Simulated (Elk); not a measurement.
The cell is COD entry 9008676, as deposited and not checked against the literature; nothing was relaxed. It is an old determination, and later ones may differ.

A run on MnSe: DFT, PBE, all-electron APW+lo, Dirac cores, scalar-relativistic bands (Elk 11.2.3 with local patches). The input:

```
tasks
  0
  110
  115
  15

xctype
  20

rgkmax
  8.0

gmaxvr
  16.0

lmaxapw
  10

lmaxo
  7

lmaxi
  3

nrmtscf
  2.0

nempty
  8

epspot
  1e-06

epsengy
  1e-05

maxscl
  60

hmaxvr
  6.0

lradstp
  4

swidth
  0.002

mixtype
  0

beta0
  0.05

reducebf
  0.5

spinpol
  .true.

tforce
  .true.

sppath
  './'

avec
  0.00000000000 5.14761396348 5.14761396348
  5.14761396348 0.00000000000 5.14761396348
  5.14761396348 5.14761396348 0.00000000000

atoms
  2
  'Mn.in'
  1
  0.000000000000 0.000000000000 0.000000000000   0.000 0.000 -0.500
  'Se.in'
  1
  0.500000000000 0.500000000000 0.500000000000   0.000 0.000 0.000

ngridk
  9 9 9
```

Sphere radii set in the species files: Se 2.37, Mn 2.37 bohr.

Total energy and RMS change of the potential by loop (first and last loops):

| loop | E (Ha) | RMS ΔV (Ha) |
| --- | --- | --- |
| 1 | -3589.678122 | – |
| 2 | -3589.627922 | 2.64e+00 |
| 3 | -3589.583123 | 2.51e+00 |
| 4 | -3589.543501 | 2.39e+00 |
| 5 | -3589.508203 | 2.27e+00 |
| 53 | -3588.970932 | 1.93e-01 |
| 54 | -3588.968267 | 1.84e-01 |
| 55 | -3588.965733 | 1.75e-01 |
| 56 | -3588.963322 | 1.66e-01 |
| 57 | -3588.961029 | 1.57e-01 |
| 58 | -3588.958848 | 1.50e-01 |
| 59 | -3588.956774 | 1.42e-01 |
| 60 | -3588.954801 | – |

Messages:

```
Warning(rhonorm): total charge density incorrect for s.c. loop 1
 Calculated :    58.91327242
 Required   :    59.00000000
```

Q: Is the run sound, and if not, why?

A: No. The loop stopped after 60 iterations without meeting its targets: with linear mixing, beta0 = 0.05 the potential settles too slowly.

Timing: the Elk run behind this (2 atoms in its input) lasted 3.5 min of wall time on one thread (processor not recorded).
